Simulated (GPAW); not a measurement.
# Ti4Ag3 in GPAW: notebook

The runs below take Ti4Ag3 through single point, with LDA, PBE.

All numbers are computed with GPAW 26.7.0; they aren't measurements. Logs are shortened: lines on timing, memory, paths and dates and some standing lists are left out, and cuts for length are marked. The log counts tension as positive stress, the text compression.

## Step 1: The cell of the first run

The cell holds a slab with vacuum, 7 atoms: a = 2.902 Å, b = 2.902 Å, c = 27.231 Å, α = 90.00°, β = 90.00°, γ = 90.00°.

## Step 2: Single point, LDA (the (0 0 1) slab of TiAg, cut from the database cell, not relaxed)

run.py reads:

```python
import numpy as np
from ase import Atoms
from ase.dft.bandgap import bandgap
from ase.io import write
from gpaw import GPAW, PW

atoms = Atoms(['Ti', 'Ag', 'Ti', 'Ag', 'Ti', 'Ag', 'Ti'],
              cell=[[2.902, 0.0, 0.0],
                    [0.0, 2.902, 0.0],
                    [0.0, 0.0, 27.231]],
              scaled_positions=[[0.5, 0.5, 0.2754213947],
                                [0.0, 0.0, 0.3502809298],
                                [0.5, 0.5, 0.4251404649],
                                [0.0, 0.0, 0.5],
                                [0.5, 0.5, 0.5748595351],
                                [0.0, 0.0, 0.6497190702],
                                [0.5, 0.5, 0.7245786053]],
              pbc=True)
atoms.pbc = (True, True, False)

calc = GPAW(mode=PW(450),
            xc='LDA',
            kpts={'size': (9, 9, 1), 'gamma': True},
            occupations={'name': 'fermi-dirac', 'width': 0.05},
            nbands=84,
            convergence={'density': 1e-05, 'energy': 1e-05},
            maxiter=150,
            poissonsolver={'dipolelayer': 'xy'},
            txt='gpaw.txt')
atoms.calc = calc
energy = atoms.get_potential_energy()
forces = atoms.get_forces()
calc.write('gs.gpw')
write('result.traj', atoms)
print(f'Energy: {energy:.6f} eV')
print('Forces (eV/A):')
print(forces.round(4))
print('Fermi level:', round(calc.get_fermi_level(), 4), 'eV')
print(f'Gap: {bandgap(calc)[0]:.4f} eV, direct: {bandgap(calc, direct=True)[0]:.4f} eV')

v = calc.get_electrostatic_potential().mean(axis=(0, 1))
z = np.arange(len(v)) * atoms.cell[2, 2] / len(v)
ef = calc.get_fermi_level()
np.savetxt('planar.dat', np.c_[z, v], fmt='%.4f')
below, above = np.interp([1.5, atoms.cell[2, 2] - 1.5], z, v) - ef
print(f'Work functions: bottom {below:.4f} eV, top {above:.4f} eV')
print('Dipole moment:', *calc.get_dipole_moment().round(5), 'e A')
```

Potentials or basis: the program's PAW data sets (release 1.2.1) made for this functional, pw.

Run with:

```console
OMP_NUM_THREADS=1 python run.py
```

gpaw.txt:

```text
__  _  _
 | _ |_)|_||  |
 |__||  | ||/\| - 26.7.0

Input parameters:
  mode=PW(ecut=450.00000000000006),
  convergence={'density': 1e-05, 'energy': 1e-05},
  kpts=MonkhorstPack(size=(9, 9, 1), gamma=True),
  maxiter=150,
  nbands=84,
  occupations=Occupations(name='fermi-dirac', width=0.05),
  poissonsolver=PoissonSolver(dipolelayer='xy'),
  xc=XC(name='LDA')

Diagonalizing LCAO Hamiltonian
Converting LCAO to pw mode
   .------.
  /|      |
 * |      |
 | |      |
 | |      |
 | |      |
 | |      |
 | |      |
 | |      |
 | |      |
 | | Ti   |
 | |      |
 | |      |
 | |      |
 Ag|      |
 | | Ti   |
 | |      |
 | |      |
 Ag|      |
 | |      |
 | | Ti   |
 | |      |
 | |      |
 Ag|      |
 | |      |
 | | Ti   |
 | |      |
 | |      |
 | |      |
 | |      |
 | |      |
 | |      |
 | |      |
 | .------.
 |/      /
 *------*

Atoms  # Å, Bohr magnetons
|   | symbol |        x |        y |         z |    initial magnetic moments |
|---|--------|----------|----------|-----------|-----------------------------|
| 0 |     Ti | 1.451000 | 1.451000 |  7.500000 | ( 0.0000,  0.0000,  0.0000) |
| 1 |     Ag | 0.000000 | 0.000000 |  9.538500 | ( 0.0000,  0.0000,  0.0000) |
| 2 |     Ti | 1.451000 | 1.451000 | 11.577000 | ( 0.0000,  0.0000,  0.0000) |
| 3 |     Ag | 0.000000 | 0.000000 | 13.615500 | ( 0.0000,  0.0000,  0.0000) |
| 4 |     Ti | 1.451000 | 1.451000 | 15.654000 | ( 0.0000,  0.0000,  0.0000) |
| 5 |     Ag | 0.000000 | 0.000000 | 17.692500 | ( 0.0000,  0.0000,  0.0000) |
| 6 |     Ti | 1.451000 | 1.451000 | 19.731000 | ( 0.0000,  0.0000,  0.0000) |

Unit cell  # Å
| periodic |        x |        y |         z |   lengths |    angles |
|----------|----------|----------|-----------|-----------|-----------|
|      yes | 2.902000 | 0.000000 |  0.000000 |  2.902000 | 90.000000 |
|      yes | 0.000000 | 2.902000 |  0.000000 |  2.902000 | 90.000000 |
|       no | 0.000000 | 0.000000 | 27.231000 | 27.231000 | 90.000000 |

Number of symmetries: 16
Symmetry operations  # r_c * U_cc + t_c -> r_c
|    | kind |            matrix            |
|----|------|------------------------------|
|  0 |  E   |  1, 0, 0,  0, 1, 0,  0, 0, 1 |
|  1 |  σ   |  1, 0, 0,  0, 1, 0,  0, 0,-1 |
|  2 |  σ   |  1, 0, 0,  0,-1, 0,  0, 0, 1 |
|  3 |  C2  |  1, 0, 0,  0,-1, 0,  0, 0,-1 |
|  4 |  σ   |  0, 1, 0,  1, 0, 0,  0, 0, 1 |
|  5 |  C2  |  0, 1, 0,  1, 0, 0,  0, 0,-1 |
|  6 |  C4  |  0, 1, 0, -1, 0, 0,  0, 0, 1 |
|  7 |  S4  |  0, 1, 0, -1, 0, 0,  0, 0,-1 |
|  8 |  C4  |  0,-1, 0,  1, 0, 0,  0, 0, 1 |
|  9 |  S4  |  0,-1, 0,  1, 0, 0,  0, 0,-1 |
| 10 |  σ   |  0,-1, 0, -1, 0, 0,  0, 0, 1 |
| 11 |  C2  |  0,-1, 0, -1, 0, 0,  0, 0,-1 |
| 12 |  σ   | -1, 0, 0,  0, 1, 0,  0, 0, 1 |
| 13 |  C2  | -1, 0, 0,  0, 1, 0,  0, 0,-1 |
| 14 |  C2  | -1, 0, 0,  0,-1, 0,  0, 0, 1 |
| 15 |  i   | -1, 0, 0,  0,-1, 0,  0, 0,-1 |

BZ-sampling:
  Number of BZ points: 81
  Number of IBZ points: 15

  Monkhorst-Pack size: [9, 9, 1]
  Monkhorst-Pack shift: [0, 0, 0]

K-points  # in reciprocal-cell coordinates
|     |                                coordinates |     weight |
|-----|--------------------------------------------|------------|
|   0 | (  0.00000000,   0.00000000,   0.00000000) | 0.01234568 |
|   1 | (  0.11111111,   0.00000000,   0.00000000) | 0.04938272 |
|   2 | (  0.11111111,   0.11111111,   0.00000000) | 0.04938272 |
|   3 | (  0.22222222,   0.00000000,   0.00000000) | 0.04938272 |
|   4 | (  0.22222222,   0.11111111,   0.00000000) | 0.09876543 |
|   5 | (  0.22222222,   0.22222222,   0.00000000) | 0.04938272 |
|   6 | (  0.33333333,   0.00000000,   0.00000000) | 0.04938272 |
|   7 | (  0.33333333,   0.11111111,   0.00000000) | 0.09876543 |
|   8 | (  0.33333333,   0.22222222,   0.00000000) | 0.09876543 |
|   9 | (  0.33333333,   0.33333333,   0.00000000) | 0.04938272 |
| ... |                                            |            |
|  14 | (  0.44444444,   0.44444444,   0.00000000) | 0.04938272 |

Plane wave coefficients: 5009
Cutoff: 450.00000000000006 eV

Spin-components: 1 (collinear spins)
Bands:           84
Projectors:      42
Spin-degeneracy: 2
Datatype:        complex128

Parallelization:
  kpt:    1
  domain: 1
  band:   1

Density:
  Valence electrons: 99.0
  Components: 1
  Grid points: [ 15  15 135]
  Charge: 0.0  # |e|

Potential:
  Grid points: [ 15  15 135]

species:
  Ti:
    name:    Titanium
    Z:       22.0
    valence: 12
    core:    10
    charge:  0.0  # [|e|]
    compensation charges:
      type: gauss
      rc: 0.38  # [Å]
      lmax: 2
    cutoffs:
      filter: 2.23  # [Å]
      core: 1.02  # [Å]
    projectors
    | kind |    occ | energy [eV] | rcut [Å] |
    |------|--------|-------------|----------|
    |   3s |  2.000 |     -62.257 |    1.270 |
    |   4s |  2.000 |      -4.593 |    1.270 |
    |   3p |  6.000 |     -38.791 |    1.058 |
    |   4p |  0.000 |      -1.536 |    1.058 |
    |   3d |  2.000 |      -4.463 |    1.058 |
    |    d |        |      22.748 |    1.058 |

    Using partial waves for Ti as LCAO basis

  Ag:
    name:    Silver
    Z:       47.0
    valence: 17
    core:    30
    charge:  0.0  # [|e|]
    compensation charges:
      type: gauss
      rc: 0.40  # [Å]
      lmax: 2
    cutoffs:
      filter: 2.35  # [Å]
      core: 2.19  # [Å]
    projectors
    | kind |    occ | energy [eV] | rcut [Å] |
    |------|--------|-------------|----------|
    |   5s |  1.000 |      -4.708 |    1.286 |
    |   4p |  6.000 |     -58.678 |    1.328 |
    |   5p |  0.000 |      -0.844 |    1.328 |
    |   4d | 10.000 |      -7.664 |    1.180 |
    |    s |        |      22.503 |    1.286 |
    |    d |        |      19.547 |    1.180 |

    Using partial waves for Ag as LCAO basis

Reference energy: -526089.392998  # eV

eigensolver:
  PPCG
  Converge bands: occupied
  niter=2

density mixing:
  MSR1-Mixer
  Pratt-step length: 0.05
  Maximum mixing coefficient: 0.75
  Old densities: 10
  SVD Regularization: 0.005
  Good broyden scale: 1.0
  Trust region scale: 1.0
  Backstep threshold: 4.0
  History deletion threshold: 6.0
  Fourier metric: weight=20.0, sigma=0.015

occupation numbers:
  Fermi-Dirac:
    width: 0.0500  # eV

<gpaw.new.pw.poisson.DipoleLayerPWPoissonSolver object>
xc functional:
  name: None

convergence criteria:
[... 6 lines left out ...]
|iter     | |      energy | eigst |  dens |
|---------|-|-------------|-------|-------|
|iter:   1| |  -43.802005 | -0.04 |       |
|iter:   2| |  -43.442015 | -1.64 | -1.07 |
|iter:   3| |  -70.394741 | -1.06 | -1.02 |
|iter:   4| |  -41.267595 | -0.91 | -0.63 |
|iter:   5| |  -39.783867 | -2.27 | -1.26 |
|iter:   6| |  -38.587847 | -1.48 | -1.35 |
|iter:   7| |  -38.247355 | -2.40 | -1.53 |
|iter:   8| |  -38.246324 | -3.19 | -2.02 |
|iter:   9| |  -38.338670 | -3.15 | -2.01 |
|iter:  10| |  -38.213961 | -3.69 | -1.78 |
|iter:  11| |  -38.211894 | -3.90 | -2.53 |
|iter:  12| |  -38.211503 | -4.68 | -2.91 |
|iter:  13| |  -38.211411c| -5.58 | -3.24 |
|iter:  14| |  -38.211289c| -5.88 | -3.29 |
|iter:  15| |  -38.211259c| -6.71 | -3.88 |
|iter:  16| |  -38.211278c| -7.20 | -4.17 |
|iter:  17| |  -38.211266c| -7.55c| -4.38 |
|iter:  18| |  -38.211265c| -8.07c| -5.09c|

Converged in 18 steps
Energy contributions relative to reference atoms: (reference = -526089.392998)

Energy contributions:
  Kinetic:         -21.498107
  Coulomb:          14.531196
  Zero:              0.450995
  External:          0.000000
  Xc:              -31.635708
  Entropy:          -0.119282
  Spinorbit:         0.000000
  ----------------------------
  Free energy:     -38.270906
  Extrapolated:    -38.211265

dipole moment: (-27.812047, -27.812047, 0.000012)  # |e|*Ang

Fermi level: 2.434
Eigenvalues  # (at kpt = [0.000, 0.000, 0.000])
| band index |      eig [eV] | occ [0-2] |
|------------|---------------|-----------|
|          0 |       -54.119 |     2.000 |
|        ... |               |           |
|         43 |        -1.359 |     2.000 |
|         44 |        -0.232 |     2.000 |
|         45 |         1.076 |     2.000 |
|         46 |         1.638 |     2.000 |
|         47 |         1.688 |     2.000 |
|         48 |         1.785 |     2.000 |
[... 8 lines left out ...]
|         57 |         4.151 |     0.000 |
|         58 |         4.183 |     0.000 |
|        ... |               |           |
|         83 |        17.639 |     0.000 |

No gap
No difference between direct/indirect transitions
vacuum-level: 6.729  # V
Workfunctions: 4.296, 4.296 eV (top, bottom)

Forces  # eV/Ang
|        x |        y |        z |
|----------|----------|----------|
| -0.00000 | -0.00000 |  0.54207 |  # Ti   0
| -0.00000 | -0.00000 | -0.05104 |  # Ag   1
|  0.00000 | -0.00000 | -0.05728 |  # Ti   2
|  0.00000 |  0.00000 |  0.00000 |  # Ag   3
| -0.00000 | -0.00000 |  0.05728 |  # Ti   4
|  0.00000 |  0.00000 |  0.05104 |  # Ag   5
|  0.00000 |  0.00000 | -0.54207 |  # Ti   6

# Writing to gs.gpw (mode='')
```

It took 90 s on 1 thread of Intel Xeon 6975P-C (Granite Rapids), shared host; peak memory 0.32 GiB.

Results:

```
Free energy                     : -38.2709 eV
Largest force                   : 0.542 eV/Å
Band gap on the k mesh          : none (metal or under the smearing width)
Dipole across the slab          : 0.00 e·Å
Work function of the upper face : 4.30 eV
Work function of the lower face : 4.30 eV
```

Forces on the atoms (eV/Å):
```
Ti   0.000  0.000  0.542
Ag   0.000  0.000 -0.051
Ti   0.000  0.000 -0.057
Ag   0.000  0.000  0.000
Ti   0.000  0.000  0.057
Ag   0.000  0.000  0.051
Ti   0.000  0.000 -0.542
```

Levels at points of the mesh, in eV from the Fermi level:
| k point | band 48 | band 49 | band 50 | band 51 | band 52 | band 53 |
| --- | --- | --- | --- | --- | --- | --- |
| (0.00, 0.00, 0.00) | -0.75 | -0.65 | -0.55 | -0.42 | 0.01 | 0.02 |

## Step 3: Single point, PBE (the (0 0 1) slab of TiAg, cut from the database cell, not relaxed)

Changes to run.py since step 2:

```diff
@@ -21,3 +21,3 @@
 calc = GPAW(mode=PW(450),
-            xc='LDA',
+            xc='PBE',
             kpts={'size': (9, 9, 1), 'gamma': True},
```

Potentials or basis: GPAW PAW data sets (gpaw-data 1.2.1), pw.

Run with:

```console
OMP_NUM_THREADS=1 python run.py
```

Wall time 91 s (1 thread of Intel Xeon 6975P-C (Granite Rapids), shared host); peak memory 0.32 GiB.

It converged, with:

```
Free energy                     : -32.1754 eV
Largest force                   : 0.061 eV/Å
Band gap on the k mesh          : none (metal or under the smearing width)
Dipole across the slab          : 0.00 e·Å
Work function of the upper face : 4.05 eV
Work function of the lower face : 4.05 eV
```

Forces on the atoms (eV/Å):
```
Ti   0.000  0.000  0.002
Ag   0.000  0.000 -0.040
Ti   0.000  0.000 -0.061
Ag   0.000  0.000  0.000
Ti   0.000  0.000  0.061
Ag   0.000  0.000  0.040
Ti   0.000  0.000 -0.002
```

Levels at points of the mesh, in eV from the Fermi level:
| k point | band 48 | band 49 | band 50 | band 51 | band 52 | band 53 |
| --- | --- | --- | --- | --- | --- | --- |
| (0.00, 0.00, 0.00) | -0.74 | -0.65 | -0.55 | -0.44 | 0.04 | 0.05 |
